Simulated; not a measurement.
A plane-wave DFT run (scalar-relativistic PAW potentials unless the input names others): input and command.

```yaml
crystal:
  lattice:
    - [6.1868094277, 0.0060574422, -0.0059183959]
    - [0.3829507195, 6.2303743161, 0.031048961]
    - [1.698939426, 0.9057062049, 8.5504173724]
  atoms:
    - { symbol: H, position: [0.309953662, 0.7291831215, 0.657450369] }
    - { symbol: H, position: [0.690046338, 0.2708168785, 0.342549631] }
    - { symbol: H, position: [0.5205426206, 0.8026105508, 0.1744105215] }
    - { symbol: H, position: [0.4794573794, 0.1973894492, 0.8255894785] }
    - { symbol: H, position: [0.064652061, 0.9446032466, 0.1435155585] }
    - { symbol: H, position: [0.935347939, 0.0553967534, 0.8564844415] }
    - { symbol: H, position: [0.0734265585, 0.6742706539, 0.142818147] }
    - { symbol: H, position: [0.9265734415, 0.3257293461, 0.857181853] }
    - { symbol: H, position: [0.7831034359, 0.7555665741, 0.4784610904] }
    - { symbol: H, position: [0.2168965641, 0.2444334259, 0.5215389096] }
    - { symbol: H, position: [0.8664849054, 0.7264084974, 0.6644194798] }
    - { symbol: H, position: [0.1335150946, 0.2735915026, 0.3355805202] }
    - { symbol: C, position: [0.4159907301, 0.7850440287, 0.2897601408] }
    - { symbol: C, position: [0.5840092699, 0.2149559713, 0.7102398592] }
    - { symbol: C, position: [0.1155822685, 0.7542979622, 0.4736253798] }
    - { symbol: C, position: [0.8844177315, 0.2457020378, 0.5263746202] }
    - { symbol: "N", position: [0.2969280365, 0.744761607, 0.5369596241] }
    - { symbol: "N", position: [0.7030719635, 0.255238393, 0.4630403759] }
    - { symbol: "N", position: [0.484664363, 0.7645062283, 0.42276545] }
    - { symbol: "N", position: [0.515335637, 0.2354937717, 0.57723455] }
    - { symbol: "N", position: [0.1886793096, 0.7787172929, 0.3150955906] }
    - { symbol: "N", position: [0.8113206904, 0.2212827071, 0.6849044094] }
    - { symbol: "N", position: [0.0412007139, 0.7987931909, 0.2117480745] }
    - { symbol: "N", position: [0.9587992861, 0.2012068091, 0.7882519255] }
    - { symbol: "N", position: [0.9060929289, 0.7443207931, 0.5438529114] }
    - { symbol: "N", position: [0.0939070711, 0.2556792069, 0.4561470886] }
    - { symbol: Cl, position: [0.2070618559, 0.3026041537, 0.083437003] }
    - { symbol: Cl, position: [0.7929381441, 0.6973958463, 0.916562997] }
basis:
  ecutwfc: 420
kpoints:
  mp_grid: { grid: [4, 4, 4] }
hamiltonian:
  xc: pbe
  dispersion: d3bj
scf:
  occupations: { method: gaussian, width: 0.02 }
  max_iter: 2
output:
  forces: true
  eigenvalues: true
  stress: true
```

```bash
dft run input.yaml --threads 8 --pin off --max-ram 16384MiB --backend cpu --events-out ev --progress --plain --runs-dir out
```

Abridged log:
```
Basis set: ecut = 420 eV, 6451 PW (Γ), exchange–correlation on 90×90×120 points (8 copies of the dense FFT grid, shifted against one another)
Bands: 74, of which v1, the nominal top of the filled ones, is band 46 counted from 1 (45 counted from 0)
Symmetry: 2 space group operations
k-points: 36 of 64
SCF iter   1: F=—  HF=-7197.936255 eV  |F-HF|=—  |Δ(HF+E_count)|=         —  Δρ=8.59e-3  dr2=2.58e-1  ethr=1.77e-3  ⟨swp⟩=9.4  Hψ=30563  notcnv=0
SCF iter   2: F=—  HF=-7197.875902 eV  |F-HF|=—  |Δ(HF+E_count)|=   6.04e-2  Δρ=3.75e-3  dr2=3.43e-2  ethr=2.80e-4  ⟨swp⟩=8.9  Hψ=19401  notcnv=0
```

What should be changed?

The fault is too few SCF iterations (scf.max_iter: not typed → 2, the first being the value of the sound run). Setting it back cures it. The log, from which this was withheld above, says: «Error: did not converge after 2 iterations: dr2 = 3.43e-2 (threshold 1.00e-7), under the density mixer `msr1`, which `scf.mixing.algorithm: auto` chose by the deck's other keys (type `scf.mixing.algorithm: msr1` to keep it); raise `scf.max_iter`, which need not help a stalled SCF, or adjust the mixing (`scf.mixing`) or, under a smearing, its width (`scf.occupations.width` …» The run stopped without converging. A reference run from the same start on usual settings converged with pressure -1.42 GPa, largest force 1.875 eV/Å, gap on the mesh 3.79 eV.

The run took 7.2 s on 8 threads of Arm Neoverse V1, on a shared host, peak memory 1.6 GiB.